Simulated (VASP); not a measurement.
Set up this calculation in VASP 6.6.1, as the native input.

- Task: single point
- Functional: PBE
- Potentials or basis: VASP PAW PBE potentials, release 64 (Nb_sv, Pd)
- Cutoff: 520 eV
- k mesh: 8 × 8 × 8
- Occupations: fermi-dirac, width 0.1 eV
- Spin: no spin polarisation
- Dipole correction: no
- Further INCAR settings: ALGO = Fast; EDIFF = 1e-06; NBANDS = 30

The structure of NbPd3 lies in POSCAR:

```
NbPd3
1.0
    0.0000000000      3.9323489564      0.0000000000
    3.9323489564      0.0000000000      0.0000000000
    1.9661744782      1.9661744782     -4.0375965835
Nb Pd
1 3
Direct
    0.0000000000      0.0000000000      0.0000000000
    0.7500000000      0.2500000000      0.5000000000
    0.2500000000      0.7500000000      0.5000000000
    0.5000000000      0.5000000000      0.0000000000
```

These files were run (other wordings do the same):

INCAR

```
SYSTEM = NbPd3
PREC = Accurate
ENCUT = 520
EDIFF = 1E-6
ISMEAR = -1
SIGMA = 0.1
LREAL = .FALSE.
LASPH = .TRUE.
NELM = 100
ALGO = Fast
ISIF = 2
LWAVE = .FALSE.
LCHARG = .FALSE.
GGA = PE
NBANDS = 30
```

KPOINTS

```
regular mesh
0
G
  8 8 8
  0 0 0
```

Potentials or basis: VASP PAW PBE potentials, release 64 (Nb_sv, Pd).

The run is started by

```bash
$ cat potpaw_PBE.64/Nb_sv/POTCAR potpaw_PBE.64/Pd/POTCAR > POTCAR
$ mpirun -np 1 vasp_std > vasp.out
```

It gave:

```yaml
Pressure: -0.3 GPa
Band_gap_on_the_k_mesh: none (metal or under the smearing width)
```

Wall time 110 s on 1 thread of AMD EPYC 9R14 (Zen 4), with other jobs on the host, peak memory 0.21 GiB.
